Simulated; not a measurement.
**NaCNO: moving O off its site**

NaCNO, Cm, a = 6.250 Å, b = 3.579 Å, c = 5.559 Å, β = 115.2°. The structure is a Materials Project entry; whether it is the stable form wasn't checked. The program: PBE+D3(BJ), PAW, 420 eV, Γ-centred 8×8×6 mesh on 4 atoms, Gaussian smearing 0.05 eV; no spin polarisation.

```yaml
crystal:
  lattice:
    - [3.10302, -1.78956, -0.36915]
    - [3.10302, 1.78956, -0.36915]
    - [-3.26233, 0.00000, 5.45407]
  atoms:
    - { symbol: Na, position: [0.99072, 0.99072, 0.48000] }
    - { symbol: C, position: [0.99786, 0.99786, 0.99232] }
    - { symbol: N, position: [0.16822, 0.16822, 0.22701] }
    - { symbol: O, position: [0.82320, 0.82320, 0.75067] }
```

Atom 4 (O) moves by x along the unit vector (0.577, 0.577, 0.577), with its periodic images; all else is held. y is the free energy of the cell over the start, F the force along the path summed over the moved atoms.

```tsv
x (Å)	y (meV)	F (eV/Å)
-0.200	?	?
-0.150	348.5	4.27
-0.100	163.4	3.10
0.000	0.0	0.00
0.050	47.2	-1.94
0.100	197.8	-4.13
0.150	464.0	-6.55
0.200	856.3	-9.17
```

Problem. Fit y = c2 x² + c3 x³ + c4 x⁴ to the energies of the other rows, give the force constant, and predict energy and force of the missing row.

Solution. Least squares on the rows shown. y = 18115 x² + 17085 x³ − 3038.1 x⁴. The force constant is 2 c2 = 36.2 eV/Å² (for all images moving together, not for a lone atom). The force −dy/dx at the missing row is 5.10 eV/Å (computed 5.23). At x = -0.200 the fit asked for gives 583.1 meV. The run gave 586.9 meV, so the fit is 3.8 meV too low, a small miss on the scale of the series.

Cost: 8 runs of about 2 core-minutes in all, on Arm Neoverse V2 (shared hosts).